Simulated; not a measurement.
# SiO2: a single-point run

The task is a single point on SiO2 that gives the gradients at the nuclei.

Program: an electronic-structure code. Level of theory: Kohn-Sham DFT, with the functional, basis and potentials that each input names. These are calculated values, not measurements.

1 further run of the same task is left out (set aside as unsound or not needed).

## (1) The starting structure

It takes space group I4_1/amd (No. 141, tetragonal). Conventional cell: a = 9.791 Å, b = 9.791 Å, c = 10.114 Å, α = 90.00°, β = 90.00°, γ = 90.00°. Si (site symmetry 2) is surrounded by 4 O at 1.61 Å. O (site symmetry m) is surrounded by 2 Si at 1.61 Å. Around O (site symmetry 2) lie 2 Si at 1.61 Å.

The input asks for a charge of +1 e on the cell.

Coordinates:

```
Si O
1.0
    -4.89537    4.89537    5.05718
     4.89537   -4.89537    5.05718
     4.89537    4.89537   -5.05718
Si O
8 16
Direct
  0.59107 0.40893 0.50000
  0.15893 0.15893 0.31785
  0.84107 0.84107 0.68215
  0.90893 0.09107 0.50000
  0.15893 0.84107 0.00000
  0.59107 0.09107 0.18215
  0.90893 0.40893 0.81785
  0.84107 0.15893 0.00000
  0.60088 0.28494 0.31594
  0.03494 0.21901 0.18406
  0.03494 0.85088 0.81594
  0.14912 0.96506 0.18406
  0.78099 0.96506 0.81594
  0.96901 0.28494 0.68406
  0.71506 0.03099 0.31594
  0.71506 0.39912 0.68406
  0.67195 0.62500 0.54695
  0.37500 0.32805 0.45305
  0.87500 0.92195 0.54695
  0.07805 0.12500 0.45305
  0.07805 0.62500 0.95305
  0.37500 0.92195 0.04695
  0.87500 0.32805 0.95305
  0.67195 0.12500 0.04695
```

## (2) Running it

input.yaml

```yaml
crystal:
  lattice:
    - [-4.89537496, 4.89537496, 5.05717797]
    - [4.89537496, -4.89537496, 5.05717797]
    - [4.89537496, 4.89537496, -5.05717797]
  atoms:
    - { symbol: Si, position: [0.59107488, 0.40892512, 0.5] }
    - { symbol: Si, position: [0.15892512, 0.15892512, 0.31785024] }
    - { symbol: Si, position: [0.84107488, 0.84107488, 0.68214976] }
    - { symbol: Si, position: [0.90892512, 0.09107488, 0.5] }
    - { symbol: Si, position: [0.15892512, 0.84107488, 0.0] }
    - { symbol: Si, position: [0.59107488, 0.09107488, 0.18214976] }
    - { symbol: Si, position: [0.90892512, 0.40892512, 0.81785024] }
    - { symbol: Si, position: [0.84107488, 0.15892512, 0.0] }
    - { symbol: O, position: [0.60087628, 0.28494069, 0.31593559] }
    - { symbol: O, position: [0.03494069, 0.2190051, 0.18406441] }
    - { symbol: O, position: [0.03494069, 0.85087628, 0.81593559] }
    - { symbol: O, position: [0.14912372, 0.96505931, 0.18406441] }
    - { symbol: O, position: [0.7809949, 0.96505931, 0.81593559] }
    - { symbol: O, position: [0.9690051, 0.28494069, 0.68406441] }
    - { symbol: O, position: [0.71505931, 0.0309949, 0.31593559] }
    - { symbol: O, position: [0.71505931, 0.39912372, 0.68406441] }
    - { symbol: O, position: [0.67194616, 0.625, 0.54694616] }
    - { symbol: O, position: [0.375, 0.32805384, 0.45305384] }
    - { symbol: O, position: [0.875, 0.92194616, 0.54694616] }
    - { symbol: O, position: [0.07805384, 0.125, 0.45305384] }
    - { symbol: O, position: [0.07805384, 0.625, 0.95305384] }
    - { symbol: O, position: [0.375, 0.92194616, 0.04694616] }
    - { symbol: O, position: [0.875, 0.32805384, 0.95305384] }
    - { symbol: O, position: [0.67194616, 0.125, 0.04694616] }
kpoints:
  mp_grid: { grid: [4, 4, 4] }
scf:
  occupations: { method: fermi_dirac, width: 0.02 }
  convergence: { dr2_threshold: 1.0e-11 }
hamiltonian:
  xc: pbe
  pseudopotentials: { kind: nc, accuracy: standard }
output:
  forces: true
  stress: true
  populations: true
  efg: { quadrupole_moments_barn: { O: -0.02558 }, contact_densities: true }
total_charge: 1
```

Command:

```
$ dft run input.yaml --threads 1 --pin off --max-ram 2560MiB --backend cpu --events-out ev --progress --plain --runs-dir out
```

Log:

```text
Error: output.efg without hamiltonian.pseudopotentials.kind: paw|paw_fr|all_electron or hamiltonian.pseudopotentials.kind: all_electron — the all-electron EFG reconstruction needs the PAW one-centre densities; drop the efg request, or set kind: paw (paw_fr under spin-orbit coupling) (under a functional that reads the kinetic-energy density, kind: paw is refused in some combinations and carries risks of its own in the rest: see hamiltonian.xc for the refusals and hamiltonian.pseudopotentials.kind for the risks, both in the input reference; kind: paw is refused beside gw.static_remainder)
```

Wall time 0.01 s (1 thread of Arm Neoverse V1, shared host); peak memory 0.08 GiB.

## (3) Diagnosis

The program refused the input before any cycle. It says: «output.efg without hamiltonian.pseudopotentials.kind: paw|paw_fr|all_electron or hamiltonian.pseudopotentials.kind: all_electron — the all-electron EFG reconstruction needs the PAW one-centre densities; drop the efg request ...»

What was asked isn't available in this combination.

The cure: choose a set-up that the feature supports.

## (4) Summary of results

```
quantity                            value
  ending                          refused
   cause  not implemented for this set-up
```

**Reading.** The run has to be repeated with the input mended.
